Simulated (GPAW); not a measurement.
HgSe: equation of state with mBEEF

Crystal: HgSe.

```
Hg Se
1.0
     0.00000    3.03900    3.03900
     3.03900    0.00000    3.03900
     3.03900    3.03900    0.00000
Hg Se
1 1
Cartesian
  0.0000 0.0000 0.0000
  1.5195 1.5195 1.5195
```

- Program: GPAW 26.7.0
- Task: equation of state
- Functional: mBEEF
- Potentials or basis: GPAW PAW data sets (gpaw-data 1.2.1)
- Cutoff: 600 eV
- Basis: pw
- k mesh: 6 × 6 × 6
- Occupations: fermi-dirac, width 0.05 eV
- Spin: no spin polarisation

| Property | Result |
| --- | --- |
| Equilibrium volume | 29.73 Å³/atom (rough: see the caveat) |
| Bulk modulus | 46 GPa (rough) |

Energy against volume, from the lowest point:
| volume (Å³/atom) | energy (meV/atom) |
| --- | --- |
| 26.383 | 68.62 |
| 26.944 | 45.59 |
| 27.505 | 27.90 |
| 28.067 | 14.97 |
| 28.628 | 6.32 |
| 29.189 | 1.46 |
| 29.751 | 0.00 |

Wall time 11 min on 1 thread of Intel(R) Xeon(R) Processor @ 2.50GHz (Skylake/Cascade Lake) (shared host), peak memory 0.99 GiB.

Caveat: the minimum lies near or beyond the end of the volumes run; the PAW data sets were made with another functional, which shifts forces and pressure a little. Spin-orbit coupling is left out, which matters for the levels of Hg.
